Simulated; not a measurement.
# CuPd: what relativity and spin–orbit coupling change

```
Cu Pd
1.0
     2.98800    0.00000    0.00000
     0.00000    2.98800    0.00000
     0.00000    0.00000    2.98800
Cu Pd
1 1
Direct
  0.00000 0.00000 0.00000
  0.50000 0.50000 0.50000
```

Atom numbers follow the list: Cu1, Pd2.

The cell is COD entry 9008813, as deposited and not checked against the literature; nothing was relaxed.

Spin polarisation is left out, and whether a magnetic state lies lower isn't shown here.

One fixed cell is solved with PBE by LAPW (all electrons) under different relativistic treatments. Pressure is positive in compression.

Sampling and basis: a Γ-centred 14×14×14 k mesh, Fermi–Dirac smearing of 0.05 eV, basis error target 0.25 meV/atom, no spin polarisation.

| setting | P (GPa) | lowest level at Γ above −25 eV, from the valence-band top or, without a gap, the Fermi level (eV) |
| --- | --- | --- |
| scalar-relativistic | 4.34 | -7.77 |
| non-relativistic | ? | ? |
| with spin–orbit coupling | 4.34 | -7.79 |

(1) Fill in "P (GPa)" for the row "non-relativistic".

(2) Fill in "lowest level at Γ above −25 eV, from the valence-band top or, without a gap, the Fermi level (eV)" for the row "non-relativistic".

Results:

(1) 11.15.

(2) -7.18.

Cost: 3 timed runs behind this (inputs of 2 atoms) needed 56 s to 11 min of wall time each, on one thread of Arm Neoverse V2 (where recorded). Launch command of the longest: `dft run input.yaml --threads 1 --pin off --max-ram 2048MiB --backend cpu --events-out ev --progress --plain --runs-dir out`. Some hosts were shared, so the times are rough. The program was a development build.
